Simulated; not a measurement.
Computed with an electronic-structure code, not measured. Plane-wave DFT: an element X is put into a periodic supercell of the crystal below and the atoms relax. X is one of the candidates, and is told by the neutral defect's formation energy over the elements (uncorrected), its moments where the run had spin, and its relaxed neighbours, eight at most.

```
cell
1.0
     3.1302    0.0000    0.0000
    -1.5651    2.7108    0.0000
     0.0000    0.0000    5.0180
Al N
2 2
Direct
  0.6667 0.3333 0.4992
  0.3333 0.6667 0.9992
  0.6667 0.3333 0.8808
  0.3333 0.6667 0.3808
```

| quantity | value |
| --- | --- |
| host atoms in supercell | 36 |
| functional | PBE |
| wave cutoff | 420 eV |
| k mesh | 2, 2, 2 |
| k shift | 0.5, 0.5, 0.5 mesh steps |
| gaussian smearing | 0.02 eV |
| start displacement | 0 angstrom |
| electrons started on | no chosen atoms |
| candidate elements | O, F, Ca, Sr, Y, Bi |
| found formation energy | 7.272 eV |
| found largest move from host sites | 0.532 angstrom |

```tsv
supercell vector	supercell times a (host cell vectors)	supercell times b (host cell vectors)	supercell times c (host cell vectors)
A	-2	-1	1
B	1	-1	1
C	1	2	1
```

```json
{"change element": "X", "change kind": "on Al", "change place a (host cell vectors)": "-0.3333", "change place b (host cell vectors)": "-0.6667", "change place c (host cell vectors)": "1.4992"}
```

```
found neighbour element  found neighbour distance (angstrom)
                      N                                2.236
                      N                                2.236
                      N                                2.236
                      N                                2.358
```

**Question.** Which element is X?

**Answer.** Bi.

Caveats: the atoms kept the symmetry of the start, so a distorted state could lie lower; the supercell is small.

Timing: 4 timed runs behind this (inputs of 4 to 36 atoms) took 0.87 to 20 s of wall time each, on 8 threads of Arm Neoverse V1. Of these: PBE single point (36 atoms), 1.3 s; PBE cell relaxation (4 atoms), 1.6 s; PBE relaxation (36 atoms), 20 s. Launch command: `dft run input.yaml --threads 8 --pin off --max-ram 16384MiB --backend cpu --events-out ev --progress --plain --runs-dir out`. This isn't a like-for-like benchmark. The machines were shared, so the times are rough. The program was a development build.
